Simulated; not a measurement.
Input of a run:

Contents of input.yaml:

```yaml
crystal:
  lattice:
    - [3.9924001523, 0.0, 0.0]
    - [-1.9962000762, 3.457519954, 0.0]
    - [0.0, 0.0, 7.03236271]
  atoms:
    - { symbol: Hf, position: [0.0, 0.0, 0.0] }
    - { symbol: Te, position: [0.6666666667, 0.3333333333, 0.75269935] }
    - { symbol: Te, position: [0.3333333333, 0.6666666667, 0.24730065] }
hamiltonian:
  xc: pbe
  pseudopotentials: { kind: paw }
kpoints:
  mp_grid: { grid: [8, 8, 4] }
scf:
  occupations: { method: gaussian, width: 0.05 }
output:
  forces: true
  stress: true
  eigenvalues: true
  write_density: true
  write_potential: true
  elf: true
  volumetric_format: npy
```

Potentials or basis: built-in PAW.

The run is started by

```bash
$ dft run input.yaml --threads 2 --pin off --max-ram 5632MiB --backend cpu --events-out ev --progress --plain --runs-dir out
```

Task: What does it give for the pressure?

Result: 0.7 GPa.

Task: Predict the band gap on the k mesh.

Result: None (metal or under the smearing width).

Stress tensor (GPa, compression positive):
```
0.28 0.00 0.00
0.00 0.28 0.00
0.00 0.00 1.49
```

Caveat: this functional lacks dispersion, which binds the layers, so the pressure and a relaxed spacing across them are unreliable. Spin-orbit coupling is left out, which matters for the levels of Hf, Te.

The PBE single point behind this (3 atoms in its input) took 11 s on 2 threads of Intel Xeon at 2.5 GHz (Skylake/Cascade Lake), with a peak memory of 0.46 GiB. The host was shared with other jobs. The program was a development build.
